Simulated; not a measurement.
Take a crystal in which S has been replaced by O on all its sites, with the cell rescaled by a rough guess (in some cases also distorted within its space group) and nothing relaxed:

```
Zr O
1.0
     3.23594    0.00000    0.00000
    -1.61797    2.80240    0.00000
     0.00000    0.00000    5.67744
Zr O
1 2
Direct
  0.00000 0.00000 0.00000
  0.33333 0.66667 0.23664
  0.66667 0.33333 0.76336
```

Method: DFT PBE, scalar-relativistic, plane waves, PAW.

Settings: cutoff 420 eV, Γ-centred mesh 9×9×6 on the computed 3-atom cell, Gaussian smearing of 0.02 eV; no spin polarisation.

(1) What pressure does the cell carry?

(2) Is it a metal on this mesh?

(3) What is its energy against the elements in their standard states?

An odd mesh misses points on the zone edge, so a gap read on it can be too wide. The cell holds layers, and where no dispersion correction was added their binding is poorly described.

Answers

(1) The pressure is -19.9 GPa (positive in compression), so the cell would contract.

(2) No: the gap is 2.37 eV, the least direct gap 2.71 eV.

(3) -2.567 eV/atom at this unrelaxed geometry, with the elements in the same functional.

This form isn't the usual stable structure of the compound.

Cost: 3 timed runs behind this (inputs of 2 to 3 atoms) needed 11 to 39 s of wall time each, on one thread (processor not recorded). For example: PBE single point, 12 s. The program was a development build.
